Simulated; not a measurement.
Calculated electric field gradients for NaLaMgWO6

The cell is a Materials Project structure (computed, not necessarily an observed phase), taken as it stands.

```cif
data_NaLaMgWO6
_symmetry_space_group_name_H-M 'P4/nmm:1'
_symmetry_Int_Tables_number 129
_cell_length_a 5.6035
_cell_length_b 5.6035
_cell_length_c 8.0198
_cell_angle_alpha 90.000
_cell_angle_beta 90.000
_cell_angle_gamma 90.000
loop_
_atom_site_label
_atom_site_type_symbol
_atom_site_symmetry_multiplicity
_atom_site_Wyckoff_symbol
_atom_site_fract_x
_atom_site_fract_y
_atom_site_fract_z
Na Na 2 b 0.0000 0.0000 0.5000
La La 2 a 0.0000 0.0000 0.0000
Mg Mg 2 c 0.0000 0.5000 0.2552
W W 2 c 0.0000 0.5000 0.7431
O9 O 8 j 0.2435 0.2565 0.7704
O11 O 2 c 0.0000 0.5000 0.9965
O13 O 2 c 0.0000 0.5000 0.5099
```

One atom of each set is listed.

Method: Kohn–Sham DFT, r2SCAN, plane waves and PAW, scalar-relativistic, 500 eV cutoff, Γ-centred 4×4×3 k-points, Fermi–Dirac smearing 0.02 eV.

C_Q = eQV_zz/h, which is 24.18 MHz for Q = 1 b and V_zz = 10²¹ V/m²; η = (V_xx − V_yy)/V_zz.

Na-23: I = 3/2, Q = 104.0 mb; ¹³⁹La: I = 7/2, Q = 206.0 mb; 25Mg: I = 5/2, Q = 199.4 mb; ¹⁷O: I = 5/2, Q = -25.58 mb. Q values from Pyykkö, Mol. Phys. 116, 1328 (2018).

Problem. Give the quadrupolar parameters of the distinct sites.

Solution. 

```tsv
site	atoms	first shell	V_xx, V_yy, V_zz (10²¹ V/m²)	η	C_Q (MHz)
Na	2	12 O at 2.80–2.94 Å	-0.096, -0.096, 0.19	0.00	0.482
La	2	12 O at 2.71–2.80 Å	-0.16, -0.16, 0.33	0.00	1.63
Mg	2	6 O at 2.04–2.08 Å	-0.012, -0.012, 0.024	0.00	0.115
W	2	6 O at 1.87–2.03 Å	1.06, 1.06, -2.13	0.00	–
O9	8	1 W at 1.94 Å, 1 Mg at 2.04 Å, angle 168°; also 2 La at 2.71 Å, 2 Na at 2.94 Å	0.090, 1.05, -1.14	0.84	0.703
O11	2	1 W at 2.03 Å, 1 Mg at 2.08 Å, angle 180°; also 4 La at 2.80 Å	-0.50, -0.50, 1.01	0.00	-0.625
O13	2	1 W at 1.87 Å, 1 Mg at 2.04 Å, angle 180°; also 4 Na at 2.80 Å	0.44, 0.44, -0.88	0.00	0.545
```

An axis of threefold or higher order runs through Na, La, Mg, W, O11 and O13, so V_zz lies along it and η is zero.

W has no stable isotope with a ground-state quadrupole moment in the table, so no C_Q is given.

At this cell the r2SCAN pressure is -8 GPa, so with r2SCAN the cell would shrink if it were relaxed. The entry's cell may itself be off. The largest force is 1.3 eV/Å, so the atoms aren't at the calculated equilibrium and relaxing them would move these values. Without spin–orbit coupling the gradients at and beside W can be off by some per cent, at some sites by more.

The run took 65 s of wall time (65 s of CPU time) and 1.2 GiB at its peak, on 1 thread of Arm Neoverse V2 (aarch64; 8 cores open to the job, memory cap 2.5 GiB, no GPU), a shared host with a load of 1.3 a core.
